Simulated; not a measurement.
## LiF with Cs replacing Li: field gradients at two levels of theory

Cell: a supercell of LiF (rock salt type, Fm-3m) built from a structure deposited in the COD, with the ions relaxed around the defect (PBE).

Space group Fm-3m (No. 225); a = 12.0840 Å.

```
site  Wyckoff  site symmetry       x       y       z
  Cs       4a           m-3m  0.0000  0.0000  0.0000
 Li2      48h           m.m2  0.1727  0.1727  0.0000
 Li5      32f            .3m  0.3343  0.1657  0.1657
Li15      24e           4m.m  0.5000  0.5000  0.3428
 F28      32f            .3m  0.1661  0.1661  0.1661
 F30      24e           4m.m  0.5000  0.5000  0.2010
 F32      48i           m.m2  0.5000  0.3330  0.3330
 F41       4b           m-3m  0.5000  0.5000  0.5000
```

One atom of each set is listed; the run and its k-mesh use a cell of 54 atoms with edges of 8.54, 8.54, 8.54 Å.

First run. Computed with an electronic-structure code: DFT, PBE, plane waves and PAW, scalar-relativistic, 420 eV cutoff, Γ-centred 3×3×3 k-points, Fermi–Dirac smearing 0.01 eV.

```json
{"site": "Cs", "V_zz (10²¹ V/m²)": "0.00", "η": "–"}
{"site": "Li2", "V_zz (10²¹ V/m²)": "0.12", "η": "0.88"}
{"site": "Li15", "V_zz (10²¹ V/m²)": "-0.13", "η": "0.00"}
{"site": "F28", "V_zz (10²¹ V/m²)": "0.36", "η": "0.00"}
{"site": "F30", "V_zz (10²¹ V/m²)": "-4.01", "η": "0.00"}
{"site": "F32", "V_zz (10²¹ V/m²)": "-2.47", "η": "0.34"}
```

Second run. The same atoms and settings, except that the functional is r2SCAN and the cutoff is 500 eV.

(1) What does the second run give?

Results:

(1) 

| site | V_zz | η | change of V_zz |
| --- | --- | --- | --- |
| Cs | 0.00 | – | 0.00 |
| Li2 | 0.13 | 0.86 | +0.01 |
| Li15 | -0.13 | 0.00 | 0.00 |
| F28 | 0.38 | 0.00 | +0.02 |
| F30 | -4.37 | 0.00 | -0.36 |
| F32 | -2.58 | 0.33 | -0.11 |

The largest change of V_zz is on F30, from -4.01 to -4.37. In per cent, |V_zz| changes by +4 to +9 on F (all sites that start above 0.5). Other sites with |V_zz| of 0.02 or less aren't listed.

The defect repeats with the cell of 54 atoms, so it feels its images: sites between two images don't show the values beside a lone defect, and zeros or small values of η there can come from the images' arrangement. The relaxation keeps the site symmetry m-3m of the start, so the impurity can't leave its site; a start off the site could end lower. With these PAW files V_zz is typically within 2 to 3 % of all-electron values, but misses above 10 % occur on Li.
For the first run: The cell keeps the host's lattice, where the PBE pressure is 11 GPa.
For the second run: The cell keeps the host's lattice, where the r2SCAN pressure is 7 GPa.

Time and hardware: of two timed runs behind this (inputs of 54 atoms), the shorter took 1.9 min of wall time and the longer 2.8 min, on one thread of Arm Neoverse V1. Launch command: `dft run input.yaml --threads 1 --pin off --max-ram 3072MiB --backend cpu --events-out ev --progress --plain --runs-dir out`. The machines were shared, and the program was a development build.
